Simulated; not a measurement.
Input, command and steps of a relaxation.

```yaml
crystal:
  lattice:
    - [4.2374, 0.0, 0.0]
    - [0.0, 4.2374, 0.0]
    - [0.0, 0.0, 8.8]
  atoms:
    - { symbol: Pb, position: [0.5, 0.0, 0.16392] }
    - { symbol: Pb, position: [0.0, 0.5, 0.83608] }
    - { symbol: I, position: [0.5, 0.0, 0.66297] }
    - { symbol: I, position: [0.0, 0.5, 0.33703] }
    - { symbol: F, position: [0.0, 0.0, 0.0] }
    - { symbol: F, position: [0.5, 0.5, 0.0] }
basis:
  ecutwfc: 420
kpoints:
  mp_grid: { grid: [6, 6, 4] }
hamiltonian:
  xc: pbe
  dispersion: d3bj
scf:
  occupations: { method: gaussian, width: 0.02 }
output:
  forces: true
  stress: true
  eigenvalues: true
  write_density: true
  write_potential: true
  elf: true
  volumetric_format: npy
relax:
  adjacent_minimum: "off"
  f_tol: 0.005
  max_steps: 80
  cell: { stress_tol: 0.05 }
```

```bash
dft run input.yaml --threads 1 --pin off --max-ram 2560MiB --backend cpu --events-out ev --progress --plain --runs-dir out
```

Method: DFT PBE+D3(BJ), scalar-relativistic, plane waves, PAW.

Of 6 frames 6 are shown, positions in Å and forces in eV/Å; the SCF threshold varies from step to step. Steps run on the plane waves of an earlier cell, with a Pulay correction in the pressure. The basis is chosen afresh for the last frame, the zero of the energies, and at times for earlier ones too; energy and pressure step there, also at an unchanged geometry.

```xyz
6
Lattice="4.2374 0.0000 0.0000 0.0000 4.2374 0.0000 0.0000 0.0000 8.8000" Properties=species:S:1:pos:R:3:forces:R:3 pbc="T T T" step=1 free_energy_over_end_meV_per_atom=0.90 pressure_GPa=0.25
Pb    2.1187    0.0000    1.4425    0.0000    0.0000    0.0748
Pb    0.0000    2.1187    7.3575    0.0000    0.0000   -0.0748
I     2.1187    0.0000    5.8341    0.0000    0.0000   -0.0722
I     0.0000    2.1187    2.9659    0.0000    0.0000    0.0722
F     0.0000    0.0000    0.0000    0.0000    0.0000    0.0000
F     2.1187    2.1187    0.0000    0.0000    0.0000    0.0000
6
Lattice="4.2294 0.0000 0.0000 0.0000 4.2294 0.0000 0.0000 0.0000 8.8442" Properties=species:S:1:pos:R:3:forces:R:3 pbc="T T T" step=2 free_energy_over_end_meV_per_atom=0.52 pressure_GPa=-0.25
Pb    2.1147    0.0000    1.4808    0.0000    0.0000   -0.1139
Pb    0.0000    2.1147    7.3635    0.0000    0.0000    0.1139
I     2.1147    0.0000    5.8242    0.0000    0.0000    0.0034
I     0.0000    2.1147    3.0200    0.0000    0.0000   -0.0034
F     0.0000    0.0000    0.0000    0.0000    0.0000    0.0000
F     2.1147    2.1147    0.0000    0.0000    0.0000    0.0000
6
Lattice="4.2264 0.0000 0.0000 0.0000 4.2264 0.0000 0.0000 0.0000 8.8502" Properties=species:S:1:pos:R:3:forces:R:3 pbc="T T T" step=3 free_energy_over_end_meV_per_atom=0.14 pressure_GPa=-0.03
Pb    2.1132    0.0000    1.4649    0.0000    0.0000    0.0009
Pb    0.0000    2.1132    7.3853    0.0000    0.0000   -0.0009
I     2.1132    0.0000    5.8354    0.0000    0.0000    0.0071
I     0.0000    2.1132    3.0148    0.0000    0.0000   -0.0071
F     0.0000    0.0000    0.0000    0.0000    0.0000    0.0000
F     2.1132    2.1132    0.0000    0.0000    0.0000    0.0000
6
Lattice="4.2220 0.0000 0.0000 0.0000 4.2220 0.0000 0.0000 0.0000 8.8686" Properties=species:S:1:pos:R:3:forces:R:3 pbc="T T T" step=4 free_energy_over_end_meV_per_atom=0.10 pressure_GPa=0.02
Pb    2.1110    0.0000    1.4660    0.0000    0.0000    0.0029
Pb    0.0000    2.1110    7.4026    0.0000    0.0000   -0.0029
I     2.1110    0.0000    5.8504    0.0000    0.0000    0.0010
I     0.0000    2.1110    3.0183    0.0000    0.0000   -0.0010
F     0.0000    0.0000    0.0000    0.0000    0.0000    0.0000
F     2.1110    2.1110    0.0000    0.0000    0.0000    0.0000
6
Lattice="4.2184 0.0000 0.0000 0.0000 4.2184 0.0000 0.0000 0.0000 8.9139" Properties=species:S:1:pos:R:3:forces:R:3 pbc="T T T" step=5 free_energy_over_end_meV_per_atom=0.16 pressure_GPa=-0.03
Pb    2.1092    0.0000    1.4689    0.0000    0.0000   -0.0014
Pb    0.0000    2.1092    7.4450    0.0000    0.0000    0.0014
I     2.1092    0.0000    5.8862    0.0000    0.0000   -0.0006
I     0.0000    2.1092    3.0276    0.0000    0.0000    0.0006
F     0.0000    0.0000    0.0000    0.0000    0.0000    0.0000
F     2.1092    2.1092    0.0000    0.0000    0.0000    0.0000
6
Lattice="4.2184 0.0000 0.0000 0.0000 4.2184 0.0000 0.0000 0.0000 8.9139" Properties=species:S:1:pos:R:3:forces:R:3 pbc="T T T" step=6 free_energy_over_end_meV_per_atom=0.00 pressure_GPa=-0.02
Pb    2.1092    0.0000    1.4689    0.0000    0.0000   -0.0016
Pb    0.0000    2.1092    7.4450    0.0000    0.0000    0.0016
I     2.1092    0.0000    5.8862    0.0000    0.0000   -0.0006
I     0.0000    2.1092    3.0276    0.0000    0.0000    0.0006
F     0.0000    0.0000    0.0000    0.0000    0.0000    0.0000
F     2.1092    2.1092    0.0000    0.0000    0.0000    0.0000
```

The run took 76 s on 1 thread of Arm Neoverse V2 (shared host), peak memory 0.51 GiB.

Spin–orbit coupling is left out, which can shift energies with elements as heavy as these. An atom lies near a switch of its D3 coefficient C6 between reference coordination numbers, so the dispersion energy changes steeply there and can make or shift the minimum.